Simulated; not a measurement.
## ZnCdS2: input, output and frames of a trajectory

All numbers below come from DFT PBEsol, scalar-relativistic, plane waves, PAW. The runs took a 420 eV cutoff, a shifted (0.5, 0.5, 0.5 steps) 2×2×2 mesh and Fermi–Dirac smearing (0.069 eV). The mesh is coarse. No spin polarisation.

16 atoms, starting at 1.02 times the perfect crystal's volume (space group P3m1, the cell as given, not relaxed at this level); Nosé–Hoover thermostat at 800 K, fixed cell; 23 steps of 12 fs. The run is short and not equilibrated. The time step is too long for these atoms, so the motion is inaccurate.

The calculation finished and met its thresholds.

Command:
```bash
dft run input.yaml --threads 4 --pin off --max-ram 5120MiB --backend cpu --events-out ev --progress --plain --runs-dir out
```

Input:
```yaml
crystal:
  lattice:
    - [2.0186820046, 3.4964597964, -6.6745135446]
    - [2.0186820046, 3.4964597964, 6.6745135446]
    - [4.0373640093, -6.9929195926, 0.0]
  atoms:
    - { symbol: Zn, position: [0.000118, 0.999882, 0.5] }
    - { symbol: Zn, position: [0.000118, 0.999882, 0.0] }
    - { symbol: Zn, position: [0.500118, 0.499882, 0.5] }
    - { symbol: Zn, position: [0.500118, 0.499882, 0.0] }
    - { symbol: Cd, position: [0.9138541667, 0.4194791667, 0.3333333333] }
    - { symbol: Cd, position: [0.9138541667, 0.4194791667, 0.8333333333] }
    - { symbol: Cd, position: [0.4138541667, 0.9194791667, 0.3333333333] }
    - { symbol: Cd, position: [0.4138541667, 0.9194791667, 0.8333333333] }
    - { symbol: S, position: [0.7206601667, 0.6126731667, 0.3333333333] }
    - { symbol: S, position: [0.7206601667, 0.6126731667, 0.8333333333] }
    - { symbol: S, position: [0.2206601667, 0.1126731667, 0.3333333333] }
    - { symbol: S, position: [0.2206601667, 0.1126731667, 0.8333333333] }
    - { symbol: S, position: [0.322701, 0.677299, 0.5] }
    - { symbol: S, position: [0.322701, 0.677299, 0.0] }
    - { symbol: S, position: [0.822701, 0.177299, 0.5] }
    - { symbol: S, position: [0.822701, 0.177299, 0.0] }
basis:
  ecutwfc: 420
kpoints:
  mp_grid: { grid: [2, 2, 2], shift: [0.5, 0.5, 0.5] }
hamiltonian:
  xc: pbesol
scf:
  occupations: { method: fermi_dirac, width: 0.0689 }
  lower_state_search: "off"
  convergence: { dr2_threshold: 1.0e-07 }
output:
  forces: true
  stress: true
md:
  timestep: 12.0
  n_steps: 23
  ensemble: nvt_nose_hoover
  temperature: 800.0
  initial_velocities: maxwell_boltzmann
  seed: 40947
```

Output (its end):
```
...
SCF converged after 10 iterations
Free energy (F): -52948.186608 eV
Harris-Foulkes:  -52948.186608 eV  (|F-HF|=3.93e-8)
Internal energy: -52948.186608 eV  (E = F + TS)
E sigma→0 (E₀):  -52948.186608 eV
Entropy (-TS):   -0.000000 eV (-0.000 meV/atom)
Fermi energy:    6.778729 eV
--- Per-component energies (eV) ---
  E_band       = -2143.383464
  E_kinetic    = 3388.389495
  E_local      = -25266.149986  (includes V_loc(G=0)·N_el)
  E_nonlocal   = 2841.744859
  E_hartree    = 11234.148837
  E_xc         = -2005.996340
  E_vxc        = -1783.297314  (∫ρ·V_xc dr)
  E_paw        = -27898.120022  (= ΣΔE_a)
  E_vpaw       = -3792.370909  (= ΣTr[D̂ρ^β])
  E_aug_tail   = -0.001369  (compensation charges beyond the density's cutoff)
  E_ewald      = -15247.254935
  E_core_change = 5.052853  (= ΣΔE_core)
  E_smearing   = -0.000000  (= −TS)
  E_closure    = -0.000000  (closes the sum)
  Σ components = -52948.186608   (vs F -52948.186608, Δ=0.00e0)
--- Forces (eV/Å), atoms counted from 1 ---
  atom   1  Zn    -0.41354686    -0.29704095     0.07966836
  atom   2  Zn     1.75651894     0.96872504     0.49646034
  atom   3  Zn     0.31189719    -0.29160166     0.42347717
  atom   4  Zn     0.10833055    -0.11365278    -0.07381128
  atom   5  Cd     0.19120141     0.86969831     0.41341976
  atom   6  Cd     0.21551180    -0.84172187     0.30130882
  atom   7  Cd     0.50307756    -0.91404659     0.66563007
  atom   8  Cd     1.45193229    -1.04028994     0.88484856
  atom   9  S     -0.56203644     0.15620089    -0.24513997
  atom  10  S     -2.48520684    -1.52616925    -0.71008730
  atom  11  S     -0.59248644     0.92279029    -0.04191545
  atom  12  S      1.98479009    -0.55475616    -0.10314394
  atom  13  S     -1.90874859     0.71813657    -1.18303803
  atom  14  S     -1.00960690     1.07280090    -1.27769033
  atom  15  S     -0.10401865     0.26974858    -0.17052463
  atom  16  S      0.55237413     0.60117455     0.54054727
  max |Σ_I F_I| component: 1.67e-5 eV/Å
--- Stress (GPa, compression-positive) ---
        0.097107      -0.753336       0.991173
       -0.753336      -2.962712      -0.448591
        0.991173      -0.448591      -4.226028
  P = ⅓ Tr σ = -2.3639 GPa (-23.639 kbar)
--- MD trajectory: 23 steps, t = 0.0 → 276.0 fs ---
  final state: T = 676.2 K   F+E_penalty+E_count = -52948.18660810 eV   E_kin = 1.311057 eV
  conserved energy: peak-to-peak 1.326e-1 eV (8.289e-3 eV/atom) over 276.0 fs
```

Frames along the run (Å, eV/Å; dE is the potential energy from the first frame):

```xyz
16
Lattice="2.019 3.496 -6.675 2.019 3.496 6.675 4.037 -6.993 0.000" Properties=species:S:1:pos:R:3:forces:R:3 pbc="T T T" time_fs=0.00 dE_eV=0.0000 T_K=800
Zn    4.037    0.000    6.673    0.010   -0.006    0.051
Zn    2.019    3.496    6.673    0.010   -0.006    0.051
Zn    4.037    0.000   -0.002    0.010   -0.006    0.051
Zn    2.019    3.496   -0.002    0.010   -0.006    0.051
Cd    4.037    2.331   -3.300   -0.008    0.005   -0.069
Cd    6.056   -1.165   -3.300   -0.008    0.005   -0.069
Cd    4.037    2.331    3.375   -0.008    0.005   -0.069
Cd    6.056   -1.165    3.375   -0.008    0.005   -0.069
S     4.037    2.331   -0.721    0.006   -0.003   -0.056
S     6.056   -1.165   -0.721    0.006   -0.003   -0.056
S     2.019   -1.165   -0.721    0.006   -0.003   -0.056
S     4.037   -4.662   -0.721    0.006   -0.003   -0.056
S     4.037    0.000    2.367   -0.008    0.004    0.074
S     2.019    3.496    2.367   -0.008    0.004    0.074
S     4.037    0.000   -4.308   -0.008    0.004    0.074
S     2.019    3.496   -4.308   -0.008    0.004    0.074
16
Lattice="2.019 3.496 -6.675 2.019 3.496 6.675 4.037 -6.993 0.000" Properties=species:S:1:pos:R:3:forces:R:3 pbc="T T T" time_fs=24.00 dE_eV=1.0927 T_K=287
Zn    3.992    0.076    6.814    0.263   -0.462   -0.332
Zn    2.031    3.543    6.673   -0.197    0.010   -0.126
Zn    4.040   -0.044    0.017   -0.885    0.571    0.299
Zn    2.083    3.546    0.020   -0.132   -0.079   -0.205
Cd    4.057    2.271   -3.313    0.005    0.533   -0.256
Cd    6.128   -1.165   -3.278   -0.458   -0.322   -0.435
Cd    4.049    2.345    3.309   -0.304   -0.774    0.579
Cd    6.023   -1.171    3.371    0.047   -0.441    0.578
S     4.230    2.402   -0.800   -1.362   -0.448    0.430
S     5.855   -0.993   -0.775    1.497   -1.170   -0.144
S     1.857   -1.359   -0.809    0.341    1.486    0.233
S     3.949   -4.599   -0.757    0.660   -0.204    0.458
S     4.157   -0.015    2.392   -1.342    0.121   -0.542
S     2.087    3.477    2.427   -0.699    0.071   -0.600
S     3.923   -0.024   -4.262    1.331    0.193   -0.014
S     1.891    3.360   -4.340    1.235    0.915    0.074
16
Lattice="2.019 3.496 -6.675 2.019 3.496 6.675 4.037 -6.993 0.000" Properties=species:S:1:pos:R:3:forces:R:3 pbc="T T T" time_fs=48.00 dE_eV=0.9150 T_K=376
Zn    3.965    0.117    6.925    0.151   -0.329   -1.137
Zn    2.027    3.592    6.663   -0.257    0.027   -0.130
Zn    3.979   -0.046    0.054   -0.295    0.320   -0.498
Zn    2.137    3.590    0.024   -0.203   -0.115   -0.433
Cd    4.076    2.236   -3.338   -0.175    0.834    0.085
Cd    6.180   -1.180   -3.276   -0.494   -0.580   -0.503
Cd    4.047    2.324    3.268   -0.226   -0.405    0.439
Cd    5.992   -1.194    3.393    0.201    0.020    0.267
S     4.208    2.404   -0.807   -1.047   -0.306    0.591
S     5.879   -1.001   -0.841    0.750   -0.744    0.645
S     1.754   -1.323   -0.856    0.658    0.933    0.457
S     3.964   -4.568   -0.723    0.441   -0.119    0.238
S     4.072   -0.015    2.338   -0.524   -0.088   -0.001
S     2.051    3.471    2.392   -0.141    0.277   -0.485
S     4.013   -0.027   -4.211    0.673   -0.327    0.160
S     1.950    3.365   -4.353    0.490    0.602    0.305
16
Lattice="2.019 3.496 -6.675 2.019 3.496 6.675 4.037 -6.993 0.000" Properties=species:S:1:pos:R:3:forces:R:3 pbc="T T T" time_fs=60.00 dE_eV=0.6510 T_K=536
Zn    3.958    0.127    6.950    0.068   -0.236   -1.234
Zn    2.017    3.618    6.653   -0.300    0.030    0.001
Zn    3.933   -0.034    0.064   -0.023    0.144   -1.006
Zn    2.159    3.609    0.013   -0.265   -0.106   -0.495
Cd    4.084    2.233   -3.350   -0.373    0.699    0.376
Cd    6.197   -1.199   -3.285   -0.266   -0.639   -0.326
Cd    4.042    2.304    3.257   -0.137    0.000    0.243
Cd    5.979   -1.208    3.410    0.270    0.267    0.039
S     4.119    2.381   -0.772   -0.422   -0.164    0.420
S     5.956   -1.063   -0.844    0.183   -0.259    0.888
S     1.739   -1.230   -0.853    0.903    0.258    0.448
S     4.005   -4.561   -0.685    0.094    0.003   -0.073
S     3.978   -0.018    2.300    0.280   -0.082    0.487
S     2.012    3.485    2.338    0.336    0.328   -0.086
S     4.119   -0.042   -4.177   -0.180   -0.442    0.011
S     2.027    3.415   -4.344   -0.168    0.202    0.308
16
Lattice="2.019 3.496 -6.675 2.019 3.496 6.675 4.037 -6.993 0.000" Properties=species:S:1:pos:R:3:forces:R:3 pbc="T T T" time_fs=84.00 dE_eV=1.0645 T_K=418
Zn    3.946    0.132    6.929    0.170   -0.204   -0.608
Zn    1.976    3.674    6.636   -0.109   -0.150    0.349
Zn    3.834   -0.001    0.017    0.143    0.027   -0.502
Zn    2.185    3.642   -0.040   -0.580   -0.322   -0.075
Cd    4.083    2.248   -3.359   -0.719   -0.242    0.796
Cd    6.229   -1.260   -3.311    0.575   -0.101    0.580
Cd    4.025    2.264    3.240   -0.046    0.488    0.142
Cd    5.962   -1.226    3.448    0.309    0.434   -0.142
S     3.910    2.314   -0.660    1.152   -0.072   -0.416
S     6.129   -1.204   -0.746   -0.320    1.030   -0.082
S     1.833   -1.026   -0.794    0.575   -0.804    0.003
S     4.089   -4.542   -0.628   -0.596    0.136   -0.524
S     3.848   -0.028    2.291    1.406    0.163    0.356
S     1.987    3.554    2.236    0.563    0.088    0.911
S     4.278   -0.117   -4.118   -1.602    0.378   -0.571
S     2.145    3.524   -4.291   -0.920   -0.848   -0.217
16
Lattice="2.019 3.496 -6.675 2.019 3.496 6.675 4.037 -6.993 0.000" Properties=species:S:1:pos:R:3:forces:R:3 pbc="T T T" time_fs=108.00 dE_eV=1.2359 T_K=397
Zn    3.949    0.120    6.850    0.263   -0.109   -0.099
Zn    1.925    3.722    6.647    0.538   -0.173    0.419
Zn    3.749    0.040   -0.072    1.593    0.357    0.991
Zn    2.165    3.647   -0.103   -0.490   -0.471    0.514
Cd    4.048    2.256   -3.331   -0.145   -0.322    0.399
Cd    6.287   -1.329   -3.312    0.191    0.904    0.518
Cd    4.004    2.246    3.230    0.017    0.679    0.287
Cd    5.960   -1.223    3.482    0.246    0.612   -0.165
S     3.873    2.240   -0.606    1.307    0.792   -0.777
S     6.261   -1.185   -0.649   -0.674    0.902   -0.868
S     2.008   -0.952   -0.735   -1.716   -1.785   -0.735
S     4.082   -4.500   -0.651   -0.519    0.046   -0.230
S     3.936   -0.022    2.346    0.615   -0.335   -0.019
S     2.054    3.640    2.272    0.088   -0.621    0.500
S     4.197   -0.147   -4.144   -0.547    0.374   -0.368
S     2.117    3.500   -4.268   -0.766   -0.851   -0.365
16
Lattice="2.019 3.496 -6.675 2.019 3.496 6.675 4.037 -6.993 0.000" Properties=species:S:1:pos:R:3:forces:R:3 pbc="T T T" time_fs=132.00 dE_eV=0.9078 T_K=622
Zn    3.973    0.098    6.755    0.066    0.083    0.281
Zn    1.915    3.761    6.695    0.713   -0.112    0.225
Zn    3.772    0.102   -0.097    0.523   -0.593    0.616
Zn    2.102    3.617   -0.130    0.016    0.177    0.574
Cd    4.003    2.248   -3.280    0.345   -0.069   -0.313
Cd    6.360   -1.364   -3.289   -0.442    0.440   -0.097
Cd    3.983    2.257    3.234    0.201   -0.068    0.460
Cd    5.971   -1.190    3.510    0.330    0.104   -0.100
S     4.049    2.288   -0.679   -0.147    0.666   -0.349
S     6.277   -1.024   -0.692   -1.182   -0.720   -0.677
S     1.961   -1.146   -0.775   -0.174    0.139    0.017
S     3.990   -4.448   -0.711    0.372   -0.245    0.513
S     4.133   -0.064    2.399   -1.199   -0.027   -0.578
S     2.140    3.629    2.394   -0.703   -0.652   -0.604
S     4.011   -0.110   -4.241    0.875    0.203   -0.090
S     1.961    3.342   -4.300    0.403    0.673    0.121
16
Lattice="2.019 3.496 -6.675 2.019 3.496 6.675 4.037 -6.993 0.000" Properties=species:S:1:pos:R:3:forces:R:3 pbc="T T T" time_fs=144.00 dE_eV=1.2725 T_K=482
Zn    3.989    0.088    6.712    0.006    0.069    0.561
Zn    1.934    3.778    6.729    0.247   -0.448   -0.062
Zn    3.809    0.122   -0.086    0.366   -0.656    0.337
Zn    2.066    3.604   -0.125    0.181    0.353    0.510
Cd    3.984    2.243   -3.257    0.367   -0.048   -0.687
Cd    6.392   -1.372   -3.277   -0.707    0.179   -0.293
Cd    3.974    2.265    3.244    0.568   -0.490    0.464
Cd    5.982   -1.169    3.523    0.248   -0.371   -0.047
S     4.151    2.367   -0.747   -0.990   -0.094    0.071
S     6.209   -0.974   -0.763   -0.806   -0.700   -0.110
S     1.901   -1.268   -0.805    0.347    1.310    0.130
S     3.956   -4.433   -0.717    0.802   -0.473    0.603
S     4.176   -0.095    2.396   -1.674    0.328   -0.799
S     2.147    3.575    2.428   -0.970   -0.097   -0.918
S     3.959   -0.076   -4.301    0.999    0.079    0.126
S     1.890    3.288   -4.313    1.015    1.057    0.111
16
Lattice="2.019 3.496 -6.675 2.019 3.496 6.675 4.037 -6.993 0.000" Properties=species:S:1:pos:R:3:forces:R:3 pbc="T T T" time_fs=168.00 dE_eV=1.4031 T_K=457
Zn    4.024    0.072    6.663   -0.011    0.199    0.546
Zn    1.982    3.780    6.790   -0.180   -0.799   -0.603
Zn    3.909    0.121   -0.046    0.178   -0.345   -0.208
Zn    2.007    3.602   -0.083    0.368    0.470    0.296
Cd    3.960    2.228   -3.240    0.298   -0.118   -1.177
Cd    6.427   -1.384   -3.265   -1.179   -0.137   -0.417
Cd    3.981    2.262    3.280    0.643   -0.216   -0.086
Cd    6.011   -1.139    3.545   -0.399   -0.379   -0.530
S     4.206    2.493   -0.861   -1.452   -0.740    0.854
S     5.984   -0.956   -0.897    0.146   -0.445    0.967
S     1.826   -1.319   -0.852    0.415    1.713    0.205
S     3.996   -4.470   -0.658    0.556   -0.519   -0.035
S     4.059   -0.115    2.294   -0.536    0.220    0.063
S     2.046    3.475    2.375    0.042    0.778   -0.746
S     3.973   -0.005   -4.395    0.383   -0.402    0.608
S     1.885    3.316   -4.326    0.725    0.719    0.263
16
Lattice="2.019 3.496 -6.675 2.019 3.496 6.675 4.037 -6.993 0.000" Properties=species:S:1:pos:R:3:forces:R:3 pbc="T T T" time_fs=192.00 dE_eV=1.2800 T_K=575
Zn    4.056    0.073    6.655   -0.317    0.312    0.014
Zn    2.021    3.714    6.803    0.008   -0.712   -0.598
Zn    4.026    0.093   -0.023   -0.750    0.362   -0.531
Zn    1.977    3.640   -0.017    0.389    0.346   -0.588
Cd    3.949    2.208   -3.277    0.166   -0.156   -0.404
Cd    6.408   -1.400   -3.272   -0.882    0.918    0.025
Cd    4.018    2.249    3.314    0.098    0.219   -0.653
Cd    6.025   -1.128    3.543   -0.355   -0.238   -0.814
S     4.028    2.507   -0.841   -0.129   -0.305    0.615
S     5.775   -1.022   -0.888    1.308   -0.588    0.367
S     1.821   -1.093   -0.861    0.334    0.018    0.420
S     4.123   -4.593   -0.603   -0.724    0.170   -0.769
S     3.836   -0.092    2.201    0.749    0.316    1.129
S     1.939    3.497    2.207    0.734    0.678    1.239
S     4.060    0.001   -4.395   -0.077   -0.674    0.448
S     1.998    3.463   -4.295   -0.554   -0.667    0.099
16
Lattice="2.019 3.496 -6.675 2.019 3.496 6.675 4.037 -6.993 0.000" Properties=species:S:1:pos:R:3:forces:R:3 pbc="T T T" time_fs=216.00 dE_eV=1.3974 T_K=582
Zn    4.066    0.098    6.653   -0.241   -0.026    0.129
Zn    2.058    3.586    6.770   -0.432    0.033    0.049
Zn    4.087    0.092   -0.036   -0.976    0.501    0.123
Zn    1.975    3.707    0.007   -0.150   -0.543   -0.282
Cd    3.946    2.177   -3.337   -0.090   -0.275    0.478
Cd    6.343   -1.370   -3.278   -0.355    1.465    0.056
Cd    4.064    2.244    3.320   -0.224    0.472   -0.312
Cd    6.020   -1.128    3.501   -0.326   -0.025   -0.585
S     3.817    2.462   -0.719    1.221   -0.227   -0.367
S     5.772   -1.184   -0.809    1.138    0.533   -0.154
S     1.881   -0.846   -0.808    0.711   -1.397   -0.180
S     4.144   -4.694   -0.666   -1.006    0.690   -0.244
S     3.728   -0.014    2.277    1.294    0.201    0.376
S     1.945    3.636    2.232    0.398   -0.123    1.454
S     4.142   -0.105   -4.319   -0.188   -0.181   -0.052
S     2.031    3.507   -4.252   -0.776   -1.096   -0.490
16
Lattice="2.019 3.496 -6.675 2.019 3.496 6.675 4.037 -6.993 0.000" Properties=species:S:1:pos:R:3:forces:R:3 pbc="T T T" time_fs=228.00 dE_eV=1.3124 T_K=660
Zn    4.062    0.112    6.656   -0.106   -0.187    0.122
Zn    2.067    3.516    6.751   -0.559    0.317    0.093
Zn    4.086    0.109   -0.043   -0.569    0.210    0.321
Zn    1.972    3.730    0.003   -0.267   -1.466    0.632
Cd    3.943    2.156   -3.361   -0.028   -0.199    0.468
Cd    6.301   -1.326   -3.280   -0.113    0.727   -0.172
Cd    4.084    2.250    3.316   -0.319    0.752    0.043
Cd    6.012   -1.129    3.467   -0.457    0.517   -0.192
S     3.774    2.423   -0.670    1.389   -0.041   -0.527
S     5.855   -1.254   -0.776    0.587    1.756   -0.274
S     1.955   -0.797   -0.785    0.530   -1.625   -0.256
S     4.087   -4.705   -0.725   -0.756    0.648    0.362
S     3.754    0.045    2.353    1.004   -0.411   -0.080
S     1.978    3.711    2.354    0.221   -1.054    0.110
S     4.173   -0.180   -4.277   -0.250    0.345   -0.308
S     1.996    3.453   -4.259   -0.308   -0.290   -0.342
16
Lattice="2.019 3.496 -6.675 2.019 3.496 6.675 4.037 -6.993 0.000" Properties=species:S:1:pos:R:3:forces:R:3 pbc="T T T" time_fs=252.00 dE_eV=1.1145 T_K=847
Zn    4.049    0.128    6.667   -0.011   -0.238   -0.004
Zn    2.052    3.390    6.713   -0.002    0.448   -0.160
Zn    4.056    0.153   -0.031    0.257   -0.171    0.666
Zn    1.949    3.682    0.039   -0.169   -0.823    0.399
Cd    3.937    2.108   -3.395    0.148    0.269    0.287
Cd    6.213   -1.216   -3.290    0.492   -0.517   -0.001
Cd    4.114    2.294    3.313   -0.403    0.781    0.472
Cd    5.975   -1.105    3.394   -0.620    0.855    0.475
S     3.860    2.354   -0.639    0.643    0.762   -0.491
S     6.093   -1.165   -0.735   -0.199    0.474    0.093
S     2.149   -0.905   -0.763   -0.773   -1.189    0.145
S     3.890   -4.648   -0.782    0.418    0.258    0.778
S     3.918    0.082    2.484   -0.174   -1.169   -0.711
S     2.073    3.685    2.580   -0.007   -1.615   -1.194
S     4.199   -0.268   -4.242   -0.536    1.099   -0.764
S     1.911    3.335   -4.313    0.937    0.775    0.009
16
Lattice="2.019 3.496 -6.675 2.019 3.496 6.675 4.037 -6.993 0.000" Properties=species:S:1:pos:R:3:forces:R:3 pbc="T T T" time_fs=276.00 dE_eV=1.6494 T_K=676
Zn    4.031    0.126    6.680   -0.414   -0.297    0.080
Zn    2.047    3.302    6.666    1.757    0.969    0.496
Zn    4.040    0.187    0.036    0.312   -0.292    0.423
Zn    1.911    3.553    0.115    0.108   -0.114   -0.074
Cd    3.938    2.071   -3.414    0.191    0.870    0.413
Cd    6.141   -1.123   -3.301    0.216   -0.842    0.301
Cd    4.129    2.372    3.332    0.503   -0.914    0.666
Cd    5.914   -1.045    3.341    1.452   -1.040    0.885
S     4.060    2.398   -0.691   -0.562    0.156   -0.245
S     6.280   -0.985   -0.701   -2.485   -1.526   -0.710
S     2.241   -1.212   -0.720   -0.592    0.923   -0.042
S     3.763   -4.549   -0.720    1.985   -0.555   -0.103
S     4.050   -0.046    2.497   -1.909    0.718   -1.183
S     2.160    3.419    2.619   -1.010    1.073   -1.278
S     4.142   -0.187   -4.328   -0.104    0.270   -0.171
S     1.965    3.333   -4.362    0.552    0.601    0.541
```

Wall times with 16 atoms in the input: PBEsol single point, 6.2 s; PBEsol dynamics run, 2.6 min. They ran on 4 threads (processor not recorded). This isn't a like-for-like benchmark. The program was a development build.
